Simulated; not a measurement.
## One atom moved along a line in BN

Theory: DFT r2SCAN, scalar-relativistic, plane waves, PAW. Cutoff 500 eV, Γ-centred 12×12×6 k-points, Gaussian smearing of 0.05 eV. No spin polarisation. Energies are free energies at this smearing, counted from the undisturbed cell; pressure is positive in compression.

Zero of the scan (relaxed at this level; this wurtzite form isn't the usual structure):

```
B N
1.0
     2.54397    0.00000    0.00000
    -1.27198    2.20314    0.00000
     0.00000    0.00000    4.20774
B N
2 2
Cartesian
  1.2720 0.7344 4.2069
  0.0000 1.4688 2.1030
  1.2720 0.7344 2.6307
  0.0000 1.4688 0.5268
```

Atom 1 (B) is moved by x along the Cartesian unit vector (0.707, 0.707, 0.000); the cell and all other atoms stay fixed.

| x (Å) | ΔE (meV/cell) |
| --- | --- |
| -0.3000 | 901.7 |
| -0.2000 | 435.4 |
| -0.1000 | 117.4 |
| 0.0000 | 0.0 |
| 0.1000 | 134.2 |
| 0.2000 | 572.2 |
| 0.2500 | 923.6 |
| 0.3000 | 1375.4 |

Task: Predict the force along x on the moved atoms (eV/Å) at each point.

Result:
| x (Å) | force along x on the moved atoms (eV/Å) |
| --- | --- |
| -0.3000 | 5.24 |
| -0.2000 | 4.01 |
| -0.1000 | 2.26 |
| 0.0000 | 0.00 |
| 0.1000 | -2.77 |
| 0.2000 | -6.09 |
| 0.2500 | -8.00 |
| 0.3000 | -10.11 |

Cost: 8 runs of about 3.2 core-minutes in all, on Arm Neoverse V2 (shared hosts).